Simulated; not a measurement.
Ta-181 nuclear quadrupole resonance in TaF₅

Cell: an entry of the Crystallography Open Database (COD) whose atoms were relaxed with PBE, the cell held.

```
Ta F
1.0
     4.77310   -7.18390    0.00000
     4.77310    7.18390    0.00000
    -0.61894    0.00000    4.97908
Ta F
4 20
Direct
  0.26186 0.26186 0.23984
  0.73814 0.73814 0.76016
  0.79555 0.20445 0.50000
  0.20445 0.79555 0.50000
  0.34485 0.34485 0.60093
  0.65515 0.65515 0.39907
  0.13058 0.13058 0.93057
  0.86942 0.86942 0.06943
  0.83039 0.40968 0.37105
  0.59032 0.16961 0.62895
  0.16961 0.59032 0.62895
  0.40968 0.83039 0.37105
  0.02662 0.21886 0.37799
  0.78114 0.97338 0.62201
  0.97338 0.78114 0.62201
  0.21886 0.02662 0.37799
  0.27374 0.46756 0.13896
  0.53244 0.72626 0.86104
  0.72626 0.53244 0.86104
  0.46756 0.27374 0.13896
  0.92394 0.29777 0.83222
  0.70223 0.07606 0.16778
  0.07606 0.70223 0.16778
  0.29777 0.92394 0.83222
```

Atoms are numbered from 1 in the order listed; like atoms form one site, named after its first atom.

Level of theory: DFT, PBE, plane waves and PAW, scalar-relativistic, 420 eV cutoff, Γ-centred 3×3×4 k-points, Fermi–Dirac smearing 0.02 eV.

Ta-181: I = 7/2, Q = 3170 mb (year-2017 value). Static lattice, zero field.

Q: Predict the zero-field Ta-181 lines of each site.

A: For I = 7/2 and η = 0 the lines are |C_Q|/14 times 1, 2 and 3; η shifts the lowest up most.

```json
{"site": "Ta1", "atoms": "1, 2", "V_zz (10²¹ V/m²)": "-33.5", "C_Q (MHz)": "-2569", "η": "0.28", "line frequencies (MHz)": "228.1, 354.3, 546.2"}
{"site": "Ta3", "atoms": "3, 4", "V_zz (10²¹ V/m²)": "-34.3", "C_Q (MHz)": "-2628", "η": "0.20", "line frequencies (MHz)": "214.3, 367.6, 560.8"}
```

Without spin–orbit coupling the gradients at and beside Ta can be off by some per cent, at some sites by more. With these PAW files V_zz is typically within 2 to 3 % of all-electron values, but misses above 10 % occur on Ta.

Time and hardware: the run behind this (24 atoms in its input) took 2.7 min on one thread of Arm Neoverse V1. Launch command: `dft run input.yaml --threads 1 --pin off --max-ram 3072MiB --backend cpu --events-out ev --progress --plain --runs-dir out`. The host was shared, so the time is rough. The program was a development build.
